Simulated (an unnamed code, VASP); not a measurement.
# Two plane-wave programs on BP

```
CELL_PARAMETERS angstrom
2.32790 2.32790 0.00000
-2.25907 2.25907 0.00000
0.00000 0.00000 4.48815
ATOMIC_POSITIONS crystal
B 0.00000 0.00000 0.99871
B 0.50000 0.50000 0.49871
P 0.50000 0.00000 0.75129
P 0.00000 0.50000 0.25129
```

Alike in both runs: task single point; functional PBEsol; k mesh 8 × 8 × 6; occupations gaussian, width 0.02 eV; no spin polarisation.

```csv
,VASP,unnamed code
version,VASP 6.6.1,unnamed code
potentials or method,"VASP PAW PBE potentials, release 64 (B, P)","scalar-relativistic, plane waves, PAW"
plane-wave cutoff (eV),520,420
valence electrons in the cell,16,16
```

```tsv
	VASP	unnamed code	unnamed code less VASP
gap on the k mesh at the Fermi level (eV)	0.75	0.75	+0.005
least direct gap on the mesh (eV)	0.75	0.75	+0.005
pressure (GPa)	-3.4	-3.5	-0.10
largest component of the traceless stress (GPa)	5.29	5.27	-0.022
```

With one functional, cell and mesh, what is left measures potentials, basis and numerics.

Caveats: the PAW data sets were made with another functional, which shifts forces and pressure a little (VASP). A k mesh can miss the band edges.

Time and hardware:

- unnamed code: 7.5 s of wall time on 1 thread of an Intel Xeon 6975P-C (Granite Rapids), started by `dft run input.yaml --threads 1 --pin off --max-ram 2560MiB --backend cpu --events-out ev --progress --plain --runs-dir out`.

Each time is that of a single run on a host shared with other jobs, which can slow it. A time includes anything else that the run computed. The unnamed code was a development build.
